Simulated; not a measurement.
## SnS: axial (c/a) deformation path

Method: DFT PBE+D3(BJ), scalar-relativistic, plane waves, PAW. The runs took a 420 eV cutoff, a Γ-centred 8×8×8 mesh and Gaussian smearing (0.05 eV). No spin polarisation. Energies are free energies at this smearing, counted from the undisturbed cell; pressure is positive in compression.

The starting cell (as given, not relaxed at this level; it stands at -3.5 GPa; this form isn't the usual structure):

```
CELL_PARAMETERS angstrom
2.07400 -5.74000 0.00000
2.07400 5.74000 0.00000
0.00000 0.00000 4.17700
ATOMIC_POSITIONS crystal
Sn 0.88000 0.12000 0.25000
Sn 0.12000 0.88000 0.75000
S 0.65100 0.34900 0.25000
S 0.34900 0.65100 0.75000
```

At fixed volume and fractional coordinates, lengths along (0.000, 0.000, 1.000) are scaled against those across it; ρ is that ratio over its starting value.

```csv
ρ,ΔE (meV/atom)
0.850,61.4
0.920,14.2
1.000,0.0
1.100,33.7
1.200,107.7
```

(1) Predict the gap on the mesh (eV) at each point.

## Answers

(1)
```
    ρ  gap on the mesh (eV)
0.850                  0.00
0.920                  0.00
1.000                  0.76
1.100                  0.82
1.200                  0.55
```
Where the gap reads zero the k-mesh, chosen for the insulator, is on the coarse side.

Run times: 5 of the runs behind this (PBE+D3(BJ) single point; inputs of 4 atoms) took 14 to 15 s of wall time each (median 14 s), on one thread (processor not recorded). The program was a development build.
